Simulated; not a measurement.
Computed with an electronic-structure code, DFT PBE, scalar-relativistic, plane waves, PAW. Settings: cutoff 420 eV, Γ-centred meshes spaced at most about 0.3 Å⁻¹, and about 0.25 Å⁻¹ or finer for metals (2π included), Gaussian smearing. No spin polarisation.

Temperature and zero-point effects are left out.

Question: Which of these relaxed structures of Bi₂Se₃ is the lowest in energy?
A.

```
Bi Se
1.0
    -2.57803    2.57803    5.80339
     2.57803   -2.57803    5.80339
     2.57803    2.57803   -5.80339
Bi Se
2 3
Direct
  0.75000 0.25000 0.50000
  0.25000 0.75000 0.50000
  0.50000 0.00000 0.50000
  0.00000 0.50000 0.50000
  0.50000 0.50000 0.00000
```

B.

```
Bi Se
1.0
     3.75734    2.16930    6.59998
    -3.75734    2.16930    6.59998
     0.00000   -4.33860    6.59998
Bi Se
4 6
Direct
  0.84772 0.84772 0.84772
  0.65228 0.65228 0.65228
  0.15228 0.15228 0.15228
  0.34772 0.34772 0.34772
  0.45581 0.75000 0.04419
  0.04419 0.45581 0.75000
  0.25000 0.95581 0.54419
  0.95581 0.54419 0.25000
  0.54419 0.25000 0.95581
  0.75000 0.04419 0.45581
```

C.

```
Bi Se
1.0
    12.61186    0.00000    0.00000
     0.00000    4.16083    0.00000
     0.00000    0.00000   11.60084
Bi Se
8 12
Direct
  0.52325 0.25000 0.16902
  0.97675 0.75000 0.66902
  0.02325 0.25000 0.33098
  0.47675 0.75000 0.83098
  0.64743 0.75000 0.46217
  0.85257 0.25000 0.96217
  0.14743 0.75000 0.03783
  0.35257 0.25000 0.53783
  0.62616 0.75000 0.04770
  0.87384 0.25000 0.54770
  0.12616 0.75000 0.45230
  0.37384 0.25000 0.95230
  0.71120 0.25000 0.30592
  0.78880 0.75000 0.80592
  0.21119 0.25000 0.19408
  0.28880 0.75000 0.69408
  0.44963 0.75000 0.36432
  0.05037 0.25000 0.86432
  0.94963 0.75000 0.13568
  0.55037 0.25000 0.63568
```

D.

```
Bi Se
1.0
    10.59486    0.00000    0.00000
    -5.29743    9.17542    0.00000
     0.00000    0.00000    3.12785
Bi Se
4 6
Direct
  0.50000 0.00000 0.00000
  0.00000 0.50000 0.00000
  0.50000 0.50000 0.00000
  0.00000 0.00000 0.00000
  0.36079 0.18039 0.00000
  0.81961 0.18039 0.00000
  0.81961 0.63921 0.00000
  0.18039 0.36079 0.00000
  0.18039 0.81961 0.00000
  0.63921 0.81961 0.00000
```

Answer: C. The next of these, B, lies 34 meV/atom higher. Forms: C Pnma; B corundum type, R-3c; D P6/mmm; A I4/mmm. Counting Se atoms around Bi (those within 1.25 times the shortest such distance or 1.15 times the sum of covalent radii, 1.27 where that leaves under three; a plus sign parts nearer from farther groups; the shortest distance is added where it exceeds 1.18 times the sum of covalent radii; a slash parts the counts of unlike sites): C has Bi 3+2/3+3; B has Bi 6; D has Bi 4/6 from 3.3 Å; A has Bi 2. A holds Se–Se nets (shortest 2.58 Å) (bonds between like non-metal atoms; other contacts aren't counted). Origin: A, B and D, invented; C, reached from a cell from COD that may be a prediction. The lowest form computed isn't among them: it has the tetradymite type, space group R-3m (No. 166), 31.9 Å³/atom, is reached from a cell as deposited in COD and lies 27 meV/atom below the best shown.

Weakly bound directions are ill-defined at this level, which has no dispersion term (Pnma), and this can change margins and order among such cells. These runs have no spin–orbit coupling, which can matter for Bi. Cells relaxed within their symmetry can be saddle points. Some structure types and database cells were kept out of the candidates from the start, so a known form may be missing.
